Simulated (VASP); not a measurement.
# Spin susceptibility from a Zeeman field: body-centred cubic elements

LDA, Zeeman field on the spins, VASP 6.6.1. BEXT (eV): 0.005; ENCUT (eV): 600. Cutoff, mesh and other numerical settings are chosen for each system.

| System | k mesh | Spin response (muB per atom per eV) | Stoner enhancement | Spin susceptibility (1e-6 emu per mole of atoms) |
|---|---|---|---|---|
| Li | 32 × 32 × 32 | 0.97 | 1.96 | 31 |
| Sn | 30 × 30 × 30 | 0.76 | 1.27 | 25 |
| Ba | 23 × 23 × 23 | 1.89 | 1.57 | 61 |
| Hf | 31 × 31 × 31 | 4.82 | 2.48 | 156 |
| Ta | 36 × 36 × 36 | 2.18 | 1.66 | 71 |
| W | 38 × 38 × 38 | 0.50 | 1.14 | 16 |
| Au | 36 × 36 × 36 | 0.32 | 1.08 | 10 |

Limits: Spin-orbit coupling is left out, which matters most with heavy elements.

## Input for Li

INCAR.step1:
```
PREC = Accurate
ENCUT = 600
EDIFF = 1E-8
NELM = 200
ALGO = Normal
ISMEAR = -5
SIGMA = 0.1
LREAL = False
LASPH = True
LMAXMIX = 4
LORBIT = 11
LWAVE = False
LCHARG = True
GGA = CA
VOSKOWN = 1
ISPIN = 2
MAGMOM = 1*0
NBANDS = 8
```

INCAR.step2, as INCAR.step1 but for:
```
- LCHARG = True
+ LCHARG = False
+ BEXT = -0.005
+ ICHARG = 11
```

INCAR.step3, as INCAR.step2 but for:
```
- BEXT = -0.005
+ BEXT = 0.005
```

INCAR.step4, as INCAR.step3 but for:
```
- BEXT = 0.005
- ICHARG = 11
+ BEXT = -0.005
+ ICHARG = 1
```

INCAR.step5, as INCAR.step4 but for:
```
- BEXT = -0.005
+ BEXT = 0.005
```

KPOINTS:
```
Automatic mesh
0
Gamma
  32 32 32
  0 0 0
```

POSCAR:
```
Li
1.0
   -1.7546500000      1.7546500000      1.7546500000
    1.7546500000     -1.7546500000      1.7546500000
    1.7546500000      1.7546500000     -1.7546500000
Li
1
Direct
    0.0000000000      0.0000000000      0.0000000000
```

Commands (each step's output is kept before the next begins):
```
cat potpaw_LDA.64/Li_sv/POTCAR > POTCAR
cp INCAR.step1 INCAR
mpirun -np 4 vasp_std > vasp.out
cp INCAR.step2 INCAR
mpirun -np 4 vasp_std > vasp.out
cp INCAR.step3 INCAR
mpirun -np 4 vasp_std > vasp.out
cp INCAR.step4 INCAR
mpirun -np 4 vasp_std > vasp.out
cp INCAR.step5 INCAR
mpirun -np 4 vasp_std > vasp.out
```

Cost: 7 timed runs behind this needed 5.2 to 29 min of wall time each (median 10 min), on 4 MPI ranks of various AMD EPYC and Intel Xeon processors. The hosts were shared with other jobs.
